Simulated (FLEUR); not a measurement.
# CaH2O2 (Portlandite) under changes of volume

One of the cells (10.957 Å³/atom); the others are scaled copies at fixed shape and fractional positions:

```
Ca O H
1.0
     3.58900    0.00000    0.00000
    -1.79450    3.10817    0.00000
     0.00000    0.00000    4.91100
Ca O H
1 2 2
Direct
  0.00000 0.00000 0.00000
  0.66667 0.33333 0.23410
  0.33333 0.66667 0.76590
  0.66667 0.33333 0.42850
  0.33333 0.66667 0.57150
```

```yaml
Program: FLEUR MaX-R8.1 (later development tree)
Functional: PBEsol
Potentials_or_basis: all-electron
Basis: FLAPW
Kmax: 6.3 1/bohr
k_mesh: 9 × 9 × 6
Occupations: fermi-dirac, width 0.05 eV
Spin: no spin polarisation
```

| volume (Å³/atom) | energy over the lowest point (meV/atom) | gap on the mesh (eV) |
| --- | --- | --- |
| 10.299 | ? | ? |
| 10.518 | 5.49 | 4.25 |
| 10.738 | 1.34 | 4.17 |
| 10.957 | 0.00 | 4.09 |
| 11.176 | 0.85 | 4.01 |
| 11.395 | 4.33 | 3.94 |
| 11.614 | 9.14 | 3.87 |

What does the run at 10.299 Å³/atom give?

Energy over the lowest point 12.88 meV/atom; gap on the mesh 4.33 eV.

Worked out: A Birch-Murnaghan fit of order 3 (a polynomial in V^(-2/3)) to the other rows has its minimum at 10.97 Å³/atom with B0 = V·E''(V) = 88 GPa and B' = 6.1 at fixed shape and positions, which overstates the stiffness. It gives 12.90 meV/atom at 10.299 Å³/atom, against the run's 12.88. A straight line through the other rows of the gap, of slope -3.85 eV per unit of ln V (its deformation potential), extrapolates to 4.33 eV, against the run's 4.33.

Energies are extrapolated to zero smearing.

Caveats: the plane-wave cutoff is short for the small spheres of the light atoms, so energies, forces and moduli aren't converged; an odd mesh through Γ misses points on the zone boundary, where band edges often lie.

Timing: 7 timed runs behind this (PBEsol equation of state; inputs of 5 atoms) took 4.8 to 7.2 min of wall time each (median 5.5 min), on 4 MPI ranks of AMD EPYC 7R43 (Zen 3). Launch command: `inpgen -f crystal.txt -profile fastHighL; mpirun -n 4 fleur_MPI -pe_per_kpt 1`. The hosts were shared with other jobs.
